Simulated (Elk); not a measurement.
# Compton profiles of NbIr (P4/mmm)

```
Nb Ir
1.0
     2.85035    0.00000    0.00000
     0.00000    2.85035    0.00000
     0.00000    0.00000    3.86100
Nb Ir
1 1
Direct
  0.50000 0.50000 0.50000
  0.00000 0.00000 0.00000
```

Unless marked otherwise, the numbers come from PBEsol, all-electron APW+lo in Elk 11.2.3 with local patches, scalar-relativistic. k mesh 10×10×8, Fermi-Dirac smearing of 0.027 eV, RKmax 7.5. Cell and positions are as listed in the database, not relaxed.

The momentum density of the 42 electrons in bands (cores left out) is summed up to 8 bohr⁻¹ and integrated over planes: J(p) = ∬ ρ(p) d²p⊥, in electrons a cell per bohr⁻¹, impulse approximation, no correlation correction.

Question: What are the directional profiles (Cartesian directions)?

Answer: 

```
p (bohr⁻¹)    J[x]    J[z]
      0.00  11.199  10.541
      0.25  10.422  10.720
      0.50   9.709  10.065
      0.75   8.543   8.531
      1.00   7.223   6.996
      1.25   5.704   5.527
      1.50   3.974   3.927
      1.75   2.685   2.815
      2.00   2.098   2.248
      2.25   1.775   1.729
      2.50   1.417   1.308
      2.75   1.127   1.117
      3.00   0.950   0.989
      3.25   0.877   0.878
      3.50   0.823   0.811
      3.75   0.762   0.765
      4.00   0.711   0.715
```

Question: How many electrons have |p| along the first direction under 4 bohr⁻¹?

Answer: Twice the area under J[x] is 32.02 (the cutoff trims the planes, and the coarse grid in p adds an error of a per cent or so) of 42; the rest lies at higher momentum, in the tails that orthogonality to the cores and any tightly bound shells give, or beyond the cutoff.

Known limits: no spin-orbit coupling on heavy atoms; this read-out of Elk was held against a second program or published values on a few crystals only; momentum cutoff trims the tails of tight shells; anisotropy of a metal carries mesh noise.

The Elk run behind this (2 atoms in its input, one SCF iteration) needed 4 min on one thread of Arm Neoverse N1. Launch command: `OMP_NUM_THREADS=1 elk`. The host was shared with other jobs, which can slow a run.
